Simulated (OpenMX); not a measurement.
BaSi2:

```xyz
3
Lattice="4.0620 0.0000 0.0000 -2.0310 3.5178 0.0000 0.0000 0.0000 5.4091" Properties=species:S:1:pos:R:3 pbc="T T T"
Ba    0.0000    0.0000    0.0000
Si    0.0000    2.3452    2.3571
Si    2.0310    1.1726    3.0520
```

The cell is a database's computed one.

| Property | Result |
| --- | --- |
| Program | OpenMX 3.8.5 |
| Task | single point |
| Functional | PBE |
| Potentials or basis | OpenMX 2013 PBE set, Ba10.0-s3p2d2, Si7.0-s2p2d1, grid cutoff 300 Ry |
| k mesh | 9 × 9 × 5 |
| Occupations | fermi-dirac, width 0.05 eV |
| Spin | no spin polarisation |

On this cell: pressure 0.7 GPa; largest force 0.014 eV/Å; band gap on the k mesh none (metal or under the smearing width).

The same run follows on a disturbed copy (atoms moved at random, drawn with an rms of 0.05 Å):

```xyz
3
Lattice="4.0620 0.0000 0.0000 -2.0310 3.5178 0.0000 0.0000 0.0000 5.4091" Properties=species:S:1:pos:R:3 pbc="T T T"
Ba    0.0099    0.0447    0.0320
Si    0.0331    2.3446    2.3803
Si    2.0227    1.1448    3.0187
```

Problem. What does the disturbed cell give?

Solution. The energy (extrapolated to zero smearing) moves by +7.1 meV/atom; pressure 0.7 GPa; largest force 0.494 eV/Å; band gap on the k mesh none (metal or under the smearing width).

Forces in eV/Å, atoms in the order of the input:
```
Ba   0.006 -0.149 -0.148
Si  -0.343 -0.146 -0.063
Si   0.336  0.295  0.211
```

Caveats: the basis of atomic orbitals isn't converged, which shifts pressures, moduli and gaps.

Timing: of two timed runs behind this (PBE single point; inputs of 3 atoms), the shorter took 97 s of wall time and the longer 99 s, on one thread of Arm Neoverse V2. Launch command: `openmx BaSi2.dat -nt 1 > BaSi2.std`. The hosts were shared with other jobs.
